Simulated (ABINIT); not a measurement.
# TaC (Fm-3m) in ABINIT: notebook, part 2 of 2

ABINIT 10.8.3 (patched build). The steps go on from the part before.

## (3) Single point, PBEsol

run.abi reads:

```
pp_dirpath "./"
pseudos "Ta.GGA_PBE-JTH.xml, C.GGA_PBE-JTH.xml"

acell 3.1437967492 3.1437967492 3.1437967492 Angstrom
rprim
     0.0000000000     0.7071067812     0.7071067812
     0.7071067812     0.0000000000     0.7071067812
     0.7071067812     0.7071067812     0.0000000000
ntypat 2
znucl 73 6
natom 2
typat 1 2
xred
     0.0000000000     0.0000000000     0.0000000000
     0.5000000000     0.5000000000     0.5000000000

ecut 20.0
pawecutdg 40.0

kptopt 1
ngkpt 4 4 4
nshiftk 1
shiftk 0.0 0.0 0.0

ixc -116133

nband 13
occopt 3
tsmear 0.05 eV

nstep 100
tolvrs 1.0e-9

iomode 3
prtwf 0
prtden 0
prteig 0
prtebands 0
prtvol 2
```

Potentials or basis: JTH PAW PBE v2.0.

Launch:

```sh
> abinit run.abi > log 2>&1
```

The run converged. Its results:

```yaml
Free_energy: -1763.3840 eV
Pressure: 0.1 GPa
Band_gap_on_the_k_mesh: none (metal or under the smearing width)
Valence_electrons_inside_the_program's_atomic_spheres: Ta 10.71; C 2.49
```

Levels at points of the mesh, in eV from the Fermi level:
| k point | band 6 | band 7 | band 8 | band 9 | band 10 | band 11 |
| --- | --- | --- | --- | --- | --- | --- |
| (0.00, 0.00, 0.00) | -1.04 | -1.04 | -1.04 | -0.02 | -0.02 | -0.02 |
| (0.50, 0.00, 0.00) | -8.42 | -5.13 | -5.13 | 3.07 | 3.07 | 4.09 |
| (0.50, 0.50, 0.00) | -4.28 | -4.23 | -1.33 | -1.33 | 2.96 | 4.45 |

Caveat: the k mesh is coarse (spacing up to 0.61 Å⁻¹), so the values aren't converged; the PAW data sets were made with another functional, which shifts forces and pressure a little. The run has no spin-orbit coupling, so splittings on Ta are missing.

## (4) Single point, LDA

run.abi reads:

```
# Pseudopotentials
pp_dirpath "./"
pseudos "Ta.LDA_PW-JTH.xml, C.LDA_PW-JTH.xml"

# Structure
acell 5.9409148474 5.9409148474 5.9409148474
rprim
     0.0000000000     0.7071067812     0.7071067812
     0.7071067812     0.0000000000     0.7071067812
     0.7071067812     0.7071067812     0.0000000000
ntypat 2
znucl 73 6
natom 2
typat 1 2
xred
     0.0000000000     0.0000000000     0.0000000000
     0.5000000000     0.5000000000     0.5000000000

# Plane-wave basis
ecut 20.0
pawecutdg 40.0

# k points
kptopt 1
ngkpt 13 13 13
nshiftk 1
shiftk 0.0 0.0 0.0

# Exchange and correlation
ixc 7

# Bands and occupations
nband 13
occopt 3
tsmear 0.00183747

# SCF cycle
nstep 100
tolvrs 1.0e-9

# Output
iomode 3
prtwf 0
prteig 0
prtebands 0
prtden 1
prtvha 1
prtvclmb 1
prtpot 1
```

Potentials or basis: JTH PAW LDA v2.0.

Launch:

```sh
> abinit run.abi > log 2>&1
```

run.abo:

```text
.Version 10.8.3 of ABINIT
 Symmetries : space group Fm -3 m (#225); Bravais cF (face-center cubic)
================================================================================
 Values of the parameters that define the memory need of the present run
     intxc =       0    ionmov =       0      iscf =      17    lmnmax =      18
     lnmax =       6     mgfft =      24  mpssoang =       3    mqgrid =    3001
     natom =       2  nloc_mem =       2    nspden =       1   nspinor =       1
    nsppol =       1      nsym =      48    n1xccc =       1    ntypat =       2
    occopt =       3   xclevel =       1
       mpw =         646          nfft =       13824          nkpt =          84
 PAW method is used; the additional fine FFT grid is defined by:
   mgfftf=        36    nfftf =     46656
================================================================================
================================================================================

--------------------------------------------------------------------------------
[... 249 lines left out ...]
- sigma(2 2)=  8.19938219E+00  sigma(3 1)=  0.00000000E+00
- sigma(3 3)=  8.19938219E+00  sigma(2 1)=  0.00000000E+00

== END DATASET(S) ==============================================================
================================================================================

 -outvars: echo values of variables after computation  --------
            acell      5.9409148474E+00  5.9409148474E+00  5.9409148474E+00 Bohr
           etotal     -6.5061335854E+01
            fcart     -0.0000000000E+00 -0.0000000000E+00 -0.0000000000E+00
                      -0.0000000000E+00 -0.0000000000E+00 -0.0000000000E+00
            rprim      0.0000000000E+00  7.0710678120E-01  7.0710678120E-01
                       7.0710678120E-01  0.0000000000E+00  7.0710678120E-01
                       7.0710678120E-01  7.0710678120E-01  0.0000000000E+00
           strten      2.7869133613E-04  2.7869133613E-04  2.7869133613E-04
                       0.0000000000E+00  0.0000000000E+00  0.0000000000E+00
           xangst      0.0000000000E+00  0.0000000000E+00  0.0000000000E+00
                       2.2229999985E+00  2.2229999985E+00  2.2229999985E+00
             xred      0.0000000000E+00  0.0000000000E+00  0.0000000000E+00
                       5.0000000000E-01  5.0000000000E-01  5.0000000000E-01
 Calculation completed.
```

What came out:

* Free energy: -1770.4091 eV
* Pressure: -8.2 GPa
* Band gap on the k mesh: none (metal or under the smearing width)
* Valence electrons inside the program's atomic spheres: Ta 10.74; C 2.49

## (5) The runs side by side

| level | potentials or basis | k mesh | cutoff (eV) | fine-grid cutoff | mesh quality | gap on the mesh (eV) | pressure (GPa) |
| --- | --- | --- | --- | --- | --- | --- | --- |
| r2SCAN | JTH PAW PBE v2.0 | 13 × 13 × 13 | 653 | 1251.72 eV | not flagged | none | 5.6 |
| PBEsol | JTH PAW PBE v2.0 | 4 × 4 × 4 | 544 | 1088.46 eV | coarse | none | 0.1 |
| LDA | JTH PAW LDA v2.0 | 13 × 13 × 13 | 544 | 1088.46 eV | not flagged | none | -8.2 |

Alike in all rows: task single point; no spin polarisation; cell as given; smearing fermi-dirac 0.05 eV.

Caveats: some runs use coarse meshes; the PAW data sets were made with another functional, which shifts forces and pressure a little (some runs); totals of a meta-GGA on PAW files have another zero than those of a GGA (some runs).

Total energies depend on the potentials used, so only differences within one code and one set of settings carry meaning.
